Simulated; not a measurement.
TiNi: strain and displacement

```
Ti Ni
1.0
     3.01500    0.00000    0.00000
     0.00000    3.01500    0.00000
     0.00000    0.00000    3.01500
Ti Ni
1 1
Cartesian
  1.5075 1.5075 1.5075
  0.0000 0.0000 0.0000
```

Atom numbers follow the list: Ti1, Ni2.

The cell is COD entry 1100132, as deposited and not checked against the literature; nothing was relaxed.

The calculation used an electronic-structure code, DFT, PBE, all-electron LAPW, scalar-relativistic.

The runs use a Γ-centred 12×12×12 k mesh, Fermi–Dirac smearing of 0.05 eV, basis error target 1 meV/atom, spin-polarised from start moments Ni2 1.5 μB (the moments died away, and the run ended non-magnetic).

The unchanged cell is at -0.71 GPa.

In a metal, stresses and small energies carry noise from the k mesh.

x, y and z are the Cartesian axes of the cell as listed; fractional coordinates follow a strain, and an engineering shear is twice the off-diagonal strain component.

With this change (z strained by +2 % at fixed volume), what becomes of the energy and stress?

Energy change under 1 meV/atom; stress change (xx, yy, zz, yz, xz, xy) -0.08, -0.08, 0.10, 0.00, 0.00, 0.00 GPa, compression positive.

With this change (z strained by +4 % at fixed volume), what becomes of the energy and stress?

Energy change under 1 meV/atom; stress change (xx, yy, zz, yz, xz, xy) 0.28, 0.28, -0.77, 0.00, 0.00, 0.00 GPa, compression positive.

With atom 2 (Ni) moved by (0.0000, 0.0000, 0.1200) Å: energy change +14 meV/atom; stress change (xx, yy, zz, yz, xz, xy) 0.84, 0.84, 0.46, 0.00, 0.00, 0.00 GPa, compression positive; change of the force on Ni2 (0.000, 0.000, -0.452) eV/Å.

What force constant does this one finite step give for Ni2 along its displacement (all its periodic images move with it)?

k = −ΔF·u/|u|² = 3.77 eV/Å², so the force pulls the atom back.

Cost: 4 timed runs behind this (inputs of 2 atoms) took 32 s to 1.8 min of wall time each, on one thread (processor not recorded). The program was a development build.
